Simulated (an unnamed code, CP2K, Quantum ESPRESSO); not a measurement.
## PtSe2: 8 runs at one level of theory

```xyz
3
Lattice="3.7240 0.0000 0.0000 -1.8620 3.2251 0.0000 0.0000 0.0000 5.0620" Properties=species:S:1:pos:R:3 pbc="T T T"
Pt    0.0000    0.0000    0.0000
Se    1.8620    1.0750    3.7965
Se    0.0000    2.1501    1.2655
```

Alike in all runs: task band structure; functional PBE; k mesh 8 × 8 × 5; occupations fermi-dirac, width 0.05 eV; no spin polarisation; no spin-orbit coupling. Pressure is positive in compression and, in plane waves, holds the error of the finite cutoff, which the unnamed code's Pulay term estimates and takes out.

```
                                                      program and potentials  plane-wave cutoff (eV)                                                                         notes  pressure (GPa)  largest force (eV/Å)
                                    unnamed, PseudoDojo standard (PBE files)                    1170                                    16.67 valence electrons an atom on average            7.24                 0.588
                                   unnamed, PseudoDojo stringent (PBE files)                    1415     22 valence electrons an atom on average; Pulay term of +0.12 GPa included            7.19                 0.576
                     unnamed, unnamed-code PAW (files of its older set among them)                     900                                    16.67 valence electrons an atom on average            7.35                 0.595
                                                            unnamed, SPMS NC                     816  16.67 valence electrons an atom on average; Pulay term of +0.20 GPa included            7.29                 0.595
                                                            unnamed, JTH PAW                     750                                     7.33 valence electrons an atom on average            7.89                 0.685
                             unnamed, all-electron LAPW, scalar-relativistic                       -                                                                             -            7.32                 0.590
CP2K, POTENTIAL_UZH Pt GTH-PBE-q18, Se GTH-PBE-q6; TZVP-MOLOPT-PBE-GTH basis                       -                         atomic basis; 10 valence electrons an atom on average            8.54                 0.718
                          Quantum ESPRESSO, PseudoDojo 0.4.1 SR PBE standard                    1170                                    16.67 valence electrons an atom on average            7.23                 0.589
```

Force on atom 2 (Se), eV/Å:

| program and potentials | x | y | z |
| --- | --- | --- | --- |
| unnamed code, PseudoDojo standard (PBE files) | 0.000 | 0.000 | -0.588 |
| unnamed code, PseudoDojo stringent (PBE files) | 0.000 | 0.000 | -0.576 |
| unnamed code, unnamed-code PAW (files of its older set among them) | 0.000 | 0.000 | -0.595 |
| unnamed code, SPMS NC | 0.000 | 0.000 | -0.595 |
| unnamed code, JTH PAW | 0.000 | 0.000 | -0.685 |
| unnamed code, all-electron LAPW, scalar-relativistic | 0.000 | 0.000 | -0.590 |
| CP2K, POTENTIAL_UZH Pt GTH-PBE-q18, Se GTH-PBE-q6; TZVP-MOLOPT-PBE-GTH basis | 0.000 | 0.000 | -0.718 |
| Quantum ESPRESSO, PseudoDojo 0.4.1 SR PBE standard | 0.000 | 0.000 | -0.589 |

The pressure spans 7.19 (unnamed code, PseudoDojo stringent (PBE files)) to 8.54 GPa (CP2K, POTENTIAL_UZH Pt GTH-PBE-q18, Se GTH-PBE-q6; TZVP-MOLOPT-PBE-GTH basis), with all-electron results at 7.32. The atoms of the given cell lie far from their minimum at this level. Rows in atomic bases carry the error of their basis and grid, which can be large.

Differences between rows come from potentials, basis sets and numerical settings, since the functional is the same but for its coding. Runs on potential files found faulty are left out.

Every run puts the cell under compression and pushes Se away from its own Pt plane towards the interlayer gap, so the Pt–Se bonds tend to lengthen. Symmetry fixes the direction of this force but not the height of Se, which sits here at exactly a quarter of the c axis. The force therefore probably reflects an idealised internal coordinate together with PBE's usual preference for slightly long covalent bonds.

The positive pressure fits the same preference, but also the missing dispersion attraction between layers, without which PBE tends to expand layered chalcogenides along the stacking axis. The two largest pressures, 7.89 and 8.54 GPa, come with the two largest forces, possibly because both potentials leave the shallow Se d shell in the core. The other runs stay close to the all-electron values, which points to the functional and the chosen geometry, rather than the potentials, as the main source of the residual stress. A scalar pressure cannot tell how much of that stress is in-plane and how much lies between the layers.

Wall time of the runs with 3 atoms in the input: PBE band structure in the unnamed code (6 runs), 4.4 to 28 s each on 2 threads. They ran on various Arm Neoverse and Intel Xeon processors. The hosts were shared, and the unnamed code was a development build. Quantum ESPRESSO was version 7.5.
